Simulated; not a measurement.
## GdSF, explained

**The experiment.** The Crystallography Open Database holds a cell as deposited of tetragonal GdSF (space group P4/nmm), temperature not stated (2001): a, c = 3.830, 6.853 Å, 16.75 Å³/atom.

Level of theory: DFT, r²SCAN, scalar-relativistic, collinear spin; plane waves to 500 eV with PAW datasets, Γ-centred 6×6×4 mesh, 0.05 eV Gaussian smearing. The datasets are the program's generated set soft_2.

The chain of runs began from a cell as deposited in COD, expanded in volume.

The relaxed structure (symmetry read at 0.01 Å). Symmetry: P4/nmm, No. 129, tetragonal system. Conventional cell: a = 3.835 Å, b = 3.835 Å, c = 6.861 Å, α = 90.00°, β = 90.00°, γ = 90.00°. Gd (site symmetry 4mm) is surrounded by 4 F at 2.48 Å and 4 S at 2.84 Å. S (site symmetry 4mm) is surrounded by 5 Gd at 2.84 to 2.87 Å and 4 F at 3.09 Å. F (site symmetry -4m2) is surrounded by 4 Gd at 2.48 Å and 4 F at 2.71 Å. (Shells end 15 % past the nearest neighbour.)

Results at this level of theory:

| Quantity | Value |
| --- | --- |
| Volume | 16.82 Å³/atom |
| Band gap | 1.44 eV |
| Smallest direct gap | 1.44 eV (over both spins) |
| Magnetic state | ferromagnetic |
| Site spin moments | Gd 6.92 μB |
| Spin moment of the cell | 14.00 μB |
| Bader charges | Gd 2.09; S -1.26; F -0.83 e |
| f electrons (orthogonalised atomic orbitals) | Gd 7.08 |
| Formation energy from the elements (0 K, uncorrected) | -3.31 eV/atom |
| Bulk modulus (Birch–Murnaghan) | 111 GPa |
| Pressure derivative B0′ | 4.3 |
| Shear modulus (Hill) | 58 GPa |
| Young's modulus | 149 GPa |
| Poisson's ratio | 0.28 |
| Elastically stable | yes |

Formal charges Gd³⁺, S²⁻, F⁻ leave Gd³⁺ with an open 4f⁷ shell. A part-filled shell gives a gap only if something splits it: here on each such atom exchange fills one spin channel and leaves the other empty, so the half-filled shell acts almost as a closed one, and the gap is 1.44 eV.

Task: What kind of gap is it?

Result: It is direct, 1.44 eV. Within 0.6 eV of the edges the projected states are 83 % S 3p at the top of the valence band and 83 % Gd 5d at the bottom of the conduction band. Crossing the gap moves an electron from the anion's filled p shell to the metal's empty orbitals, as in polar semiconductors.

Hund's first rule gives Gd³⁺ with 7 f electrons 7 unpaired spins, a spin moment of 7 μB; the run has 6.92 μB on Gd (atomic spheres) and 7.08 f electrons on orthogonalised orbitals. The moment is close to the ion's, so in this run the shell is localised and nearly fully polarised.

Bader charges against formal ones: Gd +2.09 (+3), S −1.26 (−2), F −0.83 (−1). The cations give up 70 % of the formal charge; Bader charges stay under formal ones because the anions' density reaches into the cations' basins.

Task: How stiff is it, in energy terms?

Result: B0·V0 = 111.2 GPa × 16.82 Å³ = 11.68 eV/atom sets the scale: near the minimum ΔE ≈ ½ B0 V0 x², with x = V/V0 − 1, and a pressure of 1.1 GPa squeezes the volume by about 1 %. At the ends of the curve: x = −4.0 % predicts 9.3 meV/atom and the run gives 10.0; x = +7.0 % predicts 28.6 meV/atom and the run gives 25.4. The curve is steeper than the parabola on the compressed side and flatter on the expanded side: the bulk modulus rises with pressure.

Task: Which Debye temperature follows from the elastic moduli?

Result: K = 111 GPa and G = 58 GPa (Hill). With a density of 6.856 g/cm³ (mean mass 69.4 u, 16.82 Å³/atom), K = 111.4 and G = 58.2 GPa from the unrounded constants, v_l = √((K + 4G/3)/ρ) = 5250 m/s and v_t = √(G/ρ) = 2910 m/s. The mean [(1/v_l³ + 2/v_t³)/3]^(−1/3) is 3250 m/s, and θ_D = (ħ/k_B)(6π²/V)^(1/3) v_m ≈ 380 K, with V the volume an atom.

**Comparison.** The computed cell (3.835, 6.861 Å, 16.82 Å³/atom) differs from the database's by +0.4 % in volume, about +0.1 % in length. Agreement this close is partly luck: the calculation is for a static lattice, the crystal has zero-point motion and thermal expansion, roughly 0.7 to 1.7 % in volume at 300 K (room temperature assumed) by Grüneisen's rule, γ·3k_BT/(B0·V0) with γ of 1 to 2.5.

Semilocal functionals without a U place occupied f levels too high and empty ones too low, so gaps that touch them come out too small. No spin–orbit coupling, a notable omission for heavy elements. The run wasn't fully tested for a lower electronic state. Site moments are of spin, integrated over atomic spheres.

Run times: 7 of the runs behind this (inputs of 6 atoms) needed 33 s to 6.7 min of wall time each (median 41 s), on 4 threads of Intel Xeon Platinum 8488C (Sapphire Rapids). Of these: r2SCAN fixed-volume relaxation (5 runs), 33 to 45 s each; r2SCAN elastic-constant run, 6.7 min. Launch command: `dft run input.yaml --threads 4 --pin off --max-ram 8192MiB --backend cpu --events-out ev --progress --plain --runs-dir out`. Each time covers all that its run computed. The hosts were shared, and the program was a development build.
